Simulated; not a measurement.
The cell comes from COD entry 3000256, which wasn't checked; take it as a given geometry. 

A run of the program printed the following.

```
Warning: crystal.symmetry: narrowed to the stabiliser of the k-point mesh — unitary ops 16 → 4; excluded 12 operations that carry a point of the 7×7×9 mesh (shift [0, 0, 0]) off the mesh (the run samples exactly the mesh kpoints.mp_grid names, as under crystal.symmetry.detect: false, and its converged state has the mesh's symmetry, not the crystal's; ε∞, the Born charges and the force constants of a linear response (`dielectric:` by the response, `phonons.method: dfpt`) are averaged over those of the crystal's operations that the state keeps within a tolerance, where `mesh_tensors`, `unaveraged_element` or `gamma_mean_max_change_ev_ang2` stands beside them; a row that `dielectric.field_direction` solves alone is averaged likewise, with nothing beside; a Γ-centred mesh of equal divisions is mapped onto itself by every operation and keeps the whole group, as does a half-shifted one under kpoints.further_shifts: images)
Sr: projections on atomic orbitals take those of the free atom 1s2 2s2 2p6 3s2 3p6 3d10 4s2 4p6 5s2, of charge +0.00 (hamiltonian.pseudopotentials.projection_atoms)
Al: projections on atomic orbitals take those of the free atom 1s2 2s2 2p6 3s2 3p1, of charge +0.00 (hamiltonian.pseudopotentials.projection_atoms)
LAPW: plane waves up to 7.947 Å⁻¹, error target 1.0e-3 eV per atom; small_component_spin mean_spin; Al in spheres of 1.169 Å, 11 of its electrons in bands, Dirac shells []; Sr in spheres of 1.264 Å, 28 of its electrons in bands, Dirac shells []
Engine: dft
Pseudopotentials: kind: all_electron
Pseudopotential: Sr, LAPW, valence charge 28, Koelling and Harmon's equation, gaussian nucleus
Pseudopotential: Al, LAPW, valence charge 11, Koelling and Harmon's equation, gaussian nucleus
Functional definition: PBE
  parameter kappa = 0.804
  parameter beta = 0.06672455060314922
  exchange = pbe_x(kappa = kappa, mu = beta*pi^2/3)
  correlation = pbe_c(beta = beta)
Crystal: 5 atoms, lattice volume = 112.915 Å³
Basis set: ecut = 240.64033689687423 eV, 951 PW (Γ), FFT grids on a1+a3, a2+a3, a3, exchange–correlation at level 2
Bands: 44, of which v1, the nominal top of the filled ones, is band 36 counted from 1 (35 counted from 0)
Symmetry: 4 space group operations
k-points: 128 of 441
Non-local potential: Sr, projectors of the file, none
Non-local potential: Al, projectors of the file, none
Initial density: superposition of atomic densities (chi_scale 0.1, normalization cell, long waves kept (reshape's long-wave potential 0.01 eV rms))
Initial wavefunctions: plane waves of lowest kinetic energy (no species holds an atomic orbital)
Functional: x = pbe(κ = 0.804, μ = 0.2195149727645171), c = pbe(β = 0.06672455060314922)
iter 1 solved again at ethr=8.94e-4 eV; its pass at ethr=1.00e-1 eV (dr2=6.43e-1 eV) is discarded
SCF iter   1: F=—  HF=-112950.148561 eV  |F-HF|=—  |Δ(HF+E_count)|=         —  Δρ=1.96e-2  dr2=6.48e-1  ethr=8.94e-4  ⟨swp⟩=2.0  Hψ=35695  notcnv=0
preconditioner: auto → Kerker (q_TF=auto, 2.531 Å⁻¹)  [metal: Δε(μ)=0.018 eV  Ē_g=6.629 eV  σ=0.030 eV  W_gap=0.14  n_scr=32 (ndim 8)  ℏωp=13.1 eV  f_vac=0.000  D(μ)=1.68/eV (n_scr^D=10)]
SCF iter   2: F=—  HF=-112950.081831 eV  |F-HF|=—  |Δ(HF+E_count)|=   6.67e-2  Δρ=1.33e-2  dr2=3.21e-1  ethr=8.94e-4  ⟨swp⟩=2.0  Hψ=16129  notcnv=0
iter 3 solved again at ethr=3.63e-5 eV; its pass at ethr=4.46e-4 eV (dr2=2.61e-2 eV) is discarded
SCF iter   3: F=—  HF=-112950.026170 eV  |F-HF|=—  |Δ(HF+E_count)|=   5.57e-2  Δρ=2.96e-3  dr2=2.60e-2  ethr=3.63e-5  ⟨swp⟩=2.0  Hψ=28202  notcnv=0
SCF iter   4: F=—  HF=-112950.020967 eV  |F-HF|=—  |Δ(HF+E_count)|=         —  Δρ=8.09e-4  dr2=1.93e-3  ethr=3.61e-5  ⟨swp⟩=3.0  Hψ=16361  notcnv=0  defer=2
the basis was enlarged: its passes take 563.4 KiB over the memory plan, 2 of 2 planned eigensolver slots
SCF iter   5: F=—  HF=-112950.020079 eV  |F-HF|=—  |Δ(HF+E_count)|=   8.88e-4  Δρ=4.56e-4  dr2=5.49e-4  ethr=2.69e-6  ⟨swp⟩=2.0  Hψ=15149  notcnv=0
SCF iter   6: F=—  HF=-112950.019951 eV  |F-HF|=—  |Δ(HF+E_count)|=   1.28e-4  Δρ=1.48e-4  dr2=4.82e-5  ethr=7.63e-7  ⟨swp⟩=2.2  Hψ=15169  notcnv=0
SCF iter   7: F=—  HF=-112950.019930 eV  |F-HF|=—  |Δ(HF+E_count)|=   2.15e-5  Δρ=6.24e-5  dr2=8.60e-6  ethr=6.70e-8  ⟨swp⟩=2.0  Hψ=15141  notcnv=0
SCF iter   8: F=—  HF=-112950.019928 eV  |F-HF|=—  |Δ(HF+E_count)|=   2.33e-6  Δρ=2.35e-5  dr2=1.08e-6  ethr=1.19e-8  ⟨swp⟩=2.1  Hψ=15159  notcnv=0
SCF iter   9: F=-112950.019928 eV  HF=-112950.019928 eV  |F-HF|=4.26e-9  |Δ(HF+E_count)|=   1.22e-7  Δρ=6.32e-6  dr2=6.29e-8  ethr=1.50e-9  ⟨swp⟩=3.0  Hψ=15453  notcnv=0
SCF 1 converged in 9 iterations: F = -112950.019928 eV  dr2 = 6.29e-8
NSCF: frozen V_eff on 65 k-points
SCF converged after 9 iterations
Free energy (F): -112950.019928 eV
Harris-Foulkes:  -112950.019928 eV  (|F-HF|=4.26e-9)
Internal energy: -112950.015332 eV  (E = F + TS)
E sigma→0 (E₀):  -112950.017630 eV
Entropy (-TS):   -0.004596 eV (-0.919 meV/atom)
Fermi energy:    8.534174 eV
--- Per-component energies (eV) ---
  E_band       = -5382.960782
  E_kinetic    = 115571.086008
  E_xc         = -4890.241427
  E_electrostatic = -223630.859913  (all electrons and nuclei)
  E_smearing   = -0.004596  (= −TS)
  E_closure    = 0.000000  (closes the sum)
  E_atoms      = -112932.622222  (free atoms, spherical and without spin; not in F)
  Σ components = -112950.019928   (vs F -112950.019928, Δ=0.00e0)
  Basis errors (estimates in eV, not in F): energy 4.9e-4 per atom: plane waves 4.5e-4 (2.6e-4 summed), levels above the bands 7.4e-56, relativity 2.4e-8, radial functions 3.9e-5, core shells 2.5e-11; eigenvalues (radial functions only) 8.6e-6; not estimated: angular momenta, meshes, grids; target (lapw.basis_error) 1.0e-3; muffin-tin radii Al 1.169 Å, Sr 1.264 Å
--- Forces (eV/Å), atoms counted from 1 ---
  atom   1  Sr     0.00000000     0.00000000     0.00000000
  atom   2  Al     0.00468856    -0.00468856     0.00000000
  atom   3  Al    -0.00468856     0.00468856     0.00000000
  atom   4  Al    -0.00019248    -0.00019248    -2.46545861
  atom   5  Al     0.00019248     0.00019248     2.46545861
  max |Σ_I F_I| component: 1.73e-18 eV/Å
--- Stress (GPa, compression-positive) ---
       -1.555842       0.036725       0.033263
        0.036725      -1.555842       0.033263
        0.033263       0.033263       2.778617
  P = ⅓ Tr σ = -0.1110 GPa (-1.110 kbar)
--- Band table (eV; the first three rows and the last of 128) ---
  k-point 0: bands = ["-319.6737", "-242.0476", "-242.0404", "-242.0398", "-113.9882", "-113.9856", "-113.9852", "-113.9808", "-113.9796", "-95.0230", "-95.0227", "-94.6129", "-94.6051", "-56.4984", "-56.4983", "-56.4956", "-56.4956", "-56.4654", "-56.4649", "-56.0898", "-56.0718", "-56.0712", "-56.0661", "-56.0655", "-56.0320", "-27.0130", "-9.1111", "-9.0436", "-9.0422", "-0.6172", "3.7719", "4.0993", "6.4926", "6.4937", "7.1144", "8.1179", "8.6327", "8.6340", "9.2886", "11.4945", "11.5481", "13.1364", "13.3947", "13.3957"]
  k-point 1: bands = ["-319.6737", "-242.0476", "-242.0404", "-242.0398", "-113.9882", "-113.9856", "-113.9852", "-113.9808", "-113.9796", "-95.0230", "-95.0227", "-94.6129", "-94.6051", "-56.4984", "-56.4980", "-56.4960", "-56.4956", "-56.4654", "-56.4649", "-56.0898", "-56.0718", "-56.0712", "-56.0661", "-56.0655", "-56.0320", "-27.0124", "-9.1086", "-9.0539", "-9.0525", "-0.4301", "3.8859", "4.0426", "5.3802", "6.3484", "7.3707", "7.7918", "8.5497", "9.6899", "9.8262", "11.3238", "12.1213", "12.6604", "12.8706", "13.2305"]
  k-point 2: bands = ["-319.6737", "-242.0476", "-242.0404", "-242.0398", "-113.9882", "-113.9856", "-113.9852", "-113.9808", "-113.9796", "-95.0229", "-95.0227", "-94.6129", "-94.6051", "-56.4985", "-56.4971", "-56.4969", "-56.4955", "-56.4653", "-56.4650", "-56.0897", "-56.0717", "-56.0712", "-56.0662", "-56.0655", "-56.0320", "-27.0107", "-9.1024", "-9.0803", "-9.0750", "0.1050", "3.8902", "4.0327", "4.3396", "6.2298", "6.7038", "6.7615", "9.7337", "10.5507", "10.9911", "11.2440", "11.4760", "12.3162", "12.4793", "12.8375"]
  k-point 127: bands = ["-319.6737", "-242.0476", "-242.0404", "-242.0398", "-113.9882", "-113.9856", "-113.9852", "-113.9808", "-113.9796", "-95.0230", "-95.0227", "-94.6129", "-94.6051", "-56.4983", "-56.4982", "-56.4958", "-56.4957", "-56.4654", "-56.4649", "-56.0897", "-56.0717", "-56.0711", "-56.0662", "-56.0656", "-56.0321", "-27.0125", "-9.1199", "-9.0584", "-9.0422", "0.2578", "1.3272", "5.1385", "6.4521", "7.2774", "7.6844", "8.7365", "9.1009", "9.7094", "10.2980", "10.5680", "10.6654", "11.3930", "11.6498", "11.9343"]
--- Löwdin populations: 5 sites ---
  site symbol       q [e]
     0     Sr     36.1798
     1     Al     13.2232
     2     Al     13.2232
     3     Al     13.5270
     4     Al     13.5270
  spilling = 0.003555 (of n_electrons = 90.000000)
```

The cell and starting positions:

```
CELL_PARAMETERS angstrom
-2.24454 2.24454 5.60320
2.24454 -2.24454 5.60320
2.24454 2.24454 -5.60320
ATOMIC_POSITIONS crystal
Sr 0.00000 0.00000 0.00000
Al 0.75000 0.25000 0.50000
Al 0.25000 0.75000 0.50000
Al 0.39572 0.39572 0.00000
Al 0.60428 0.60428 0.00000
```

Parts of the input that the log doesn't repeat:

```yaml
  band_path:
    path:
      - [0.0, 0.0, 0.0]
      - [0.0, 0.0, 0.5]
      - [0.25, 0.25, 0.25]
      - [0.0, 0.5, 0.0]
      - [0.0, 0.0, 0.0]
      - [0.5, 0.5, -0.5]
      - [0.2901164467, 0.7098835533, -0.2901164467]
      - [-0.2901164467, 0.2901164467, 0.2901164467]
      - [0.0, 0.0, 0.0]
    npoints: 8
output:
  forces: true
  stress: true
  eigenvalues: true
  populations: true
  dos: { projected: true, de: 0.2, e_range: [-14, 8] }
```

Task: Write the input that produced this log.

Result: 
```yaml
crystal:
  lattice:
    - [-2.24454, 2.24454, 5.6032]
    - [2.24454, -2.24454, 5.6032]
    - [2.24454, 2.24454, -5.6032]
  atoms:
    - { symbol: Sr, position: [0.0, 0.0, 0.0] }
    - { symbol: Al, position: [0.75, 0.25, 0.5] }
    - { symbol: Al, position: [0.25, 0.75, 0.5] }
    - { symbol: Al, position: [0.39572, 0.39572, 0.0] }
    - { symbol: Al, position: [0.60428, 0.60428, 0.0] }
kpoints:
  mp_grid: { grid: [7, 7, 9] }
  band_path:
    path:
      - [0.0, 0.0, 0.0]
      - [0.0, 0.0, 0.5]
      - [0.25, 0.25, 0.25]
      - [0.0, 0.5, 0.0]
      - [0.0, 0.0, 0.0]
      - [0.5, 0.5, -0.5]
      - [0.2901164467, 0.7098835533, -0.2901164467]
      - [-0.2901164467, 0.2901164467, 0.2901164467]
      - [0.0, 0.0, 0.0]
    npoints: 8
scf:
  occupations: { method: fermi_dirac, width: 0.03 }
hamiltonian:
  xc: pbe
  pseudopotentials: { kind: all_electron, lapw: { basis_error: 0.001 } }
output:
  forces: true
  stress: true
  eigenvalues: true
  populations: true
  dos: { projected: true, de: 0.2, e_range: [-14, 8] }
```
This is the input that was run; digits and keys that the log doesn't show could differ in an equivalent one.

Time and hardware: the run behind this (5 atoms in its input) needed 61 s of wall time on 2 threads (processor not recorded). The program was a development build.
